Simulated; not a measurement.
Crystal: Sr2CuO3.

```
CELL_PARAMETERS angstrom
-1.74250 1.95600 6.34400
1.74250 -1.95600 6.34400
1.74250 1.95600 -6.34400
ATOMIC_POSITIONS crystal
Sr 0.85240 0.35240 0.50000
Sr 0.14760 0.64760 0.50000
Cu 0.50000 0.00000 0.50000
O 0.00000 0.00000 0.00000
O 0.65400 0.15400 0.50000
O 0.34600 0.84600 0.50000
```

Base run:

```yaml
Program: an electronic-structure code
Functional: RPBE
Potentials_or_basis: built-in PAW
Cutoff: "420 eV (not typed: the program's choice for these potentials)"
k_mesh: 10 × 10 × 10
Occupations: fermi-dirac, width 0.05 eV
Spin: no spin polarisation
```

Its results: band gap on the k mesh none (metal or under the smearing width); pressure 6.9 GPa; largest force 0.279 eV/Å.

**Question.** After a change of settings the same cell gave: band gap on the k mesh none (metal or under the smearing width); pressure 0.1 GPa; largest force 0.131 eV/Å. Which change was it?
A. functional from RPBE to BLYP
B. functional from RPBE to revPBE
C. functional from RPBE to r2SCAN; cutoff from 420 eV (not typed: the program's choice for these potentials) to 500 eV (not typed: the program's choice for these potentials)

**Answer.** C.

Caveats: an odd number of electrons without spin polarisation forces a metal; a magnetic or distorted state may lie lower; the run has no spin polarisation; semilocal functionals often make such compounds metallic where correlation or magnetic order opens a gap, which also shifts bond lengths; the PAW data sets come from PBE, with cores solved anew for the run's functional, which leaves a small shift of forces and pressure.

Runs at the PBE level aren't shown here.

Wall-clock times with 6 atoms in the input: RPBE band structure, 24 s; BLYP band structure, 25 s; revPBE band structure, 30 s; r2SCAN band structure, 59 s. They ran on 2 threads of Intel Xeon Platinum 8259CL (Skylake/Cascade Lake). Launch command: `dft run input.yaml --threads 2 --pin off --max-ram 5632MiB --backend cpu --events-out ev --progress --plain --runs-dir out`. This isn't a like-for-like benchmark. The hosts were shared, and the program was a development build.
